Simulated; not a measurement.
Input and command of a calculation (plane waves; scalar-relativistic PAW potentials unless the input names others):

```yaml
crystal:
  lattice:
    - [2.838768555, 0.0, 0.0]
    - [-1.4193842775, 2.4584456841, 0.0]
    - [0.0, 0.0, 4.1963063388]
  atoms:
    - { symbol: Mn, position: [0.0, 0.0, 0.0], spin: 2.18 }
    - { symbol: Ga, position: [0.3333333333, 0.6666666667, 0.5] }
basis:
  ecutwfc: 420
kpoints:
  mp_grid: { grid: [18, 18, 10] }
hamiltonian:
  xc: pbe96
scf:
  occupations: { method: gaussian, width: 0.1 }
  max_iter: 50
output:
  forces: true
  eigenvalues: true
  stress: true
magnetization:
  spin_polarized: true
relax:
  adjacent_minimum: "off"
  f_tol: 0.01
  max_steps: 30
  cell: { stress_tol: 0.1, fix: [volume] }
```

```bash
dft run input.yaml --threads 1 --pin off --max-ram 2560MiB --backend cpu --events-out ev --progress --plain --runs-dir out
```

**Question.** What will the program do with this input?

**Answer.** The program refuses it, because of an unknown functional (hamiltonian.xc: "pbe" → "pbe96"). With the sound run's settings it is accepted.

Abridged log:
```
Error: YAML parse error: error: line 14 column 7: hamiltonian.xc: unknown variant `pbe96`, expected one of `lda`, `lda-pw`, `pw92`, `pbe`, `pbesol`, `rpbe`, `revpbe`, `blyp`, `pbe0`, `revpbe0`, `b3lyp`, `b3lyp5`, `hse06`, `wpbeh`, `hiss`, `lc_wpbe`, `cam_b3lyp`, `hf`, `r2scan`, `r2scanh`, `r2scan0`, `r2scan50`
  --> <input>:14:7
   |
12 |   mp_grid: { grid: [18, 18, 10] }
13 | hamiltonian:
14 |   xc: pbe96
   |       ^ hamiltonian.xc: unknown variant `pbe96`, expected one of `lda`, `lda-pw`, `pw92`, `pbe`, `pbesol`, `rpbe`, `revpbe`, `blyp`, `pbe0`, `revpbe0`, `b3lyp`, `b3lyp5`, `hse06`, `wpbeh`, `hiss`, `lc_wpbe`, `cam_b3lyp`, `hf`, `r2scan`, `r2scanh`, `r2scan0`, `r2scan50`
15 | scf:
16 |   occupations: { method: gaussian, width: 0.1 }
   |
```